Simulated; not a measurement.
KNaCl₂ (R-3m) from a database of computed structures (r2SCAN geometry), in the program:

```cif
data_structure
_symmetry_space_group_name_H-M 'R-3m:H'
_symmetry_Int_Tables_number 166
_cell_length_a 4.1866
_cell_length_b 4.1866
_cell_length_c 20.8331
_cell_angle_alpha 90.000
_cell_angle_beta 90.000
_cell_angle_gamma 120.000
_cell_volume 316.23
loop_
_atom_site_label
_atom_site_type_symbol
_atom_site_symmetry_multiplicity
_atom_site_Wyckoff_symbol
_atom_site_fract_x
_atom_site_fract_y
_atom_site_fract_z
_atom_site_occupancy
K1 K 3 b 0.33333 0.66667 0.16667 1
Na1 Na 3 a 0.00000 0.00000 0.00000 1
Cl1 Cl 6 c 0.66667 0.33333 0.07405 1
```

G0W0@r2SCAN with 396 empty bands, a screening cutoff of 140 eV and a 4×4×4 mesh (PAW, contour deformation) gives 8.194 eV over the mesh points, from an r2SCAN gap of 5.794 eV; it sums over 412 bands with 379 plane waves in the screening and a wave cutoff of 500 eV. No extrapolation in bands, cutoff or mesh was made for G0W0. Spin-unpolarised throughout; all numbers are computed.

**Question.** Estimate the gap with starting point PBE.

**Answer.** 7.802 eV (-0.392 eV), from a Kohn-Sham gap of 5.100 eV.

**Question.** Estimate the gap with starting point HSE06.

**Answer.** 8.438 eV (+0.244 eV), from a Kohn-Sham gap of 6.438 eV.

Run times: 3 timed runs behind this (inputs of 4 atoms) needed 13 to 25 min of wall time each, on 2 threads of Arm Neoverse N1. Launch command: `dft run input.yaml --threads 2 --pin off --max-ram 3686MiB --backend cpu --events-out ev --progress --plain --runs-dir out`. The hosts were shared, and the program was a development build.
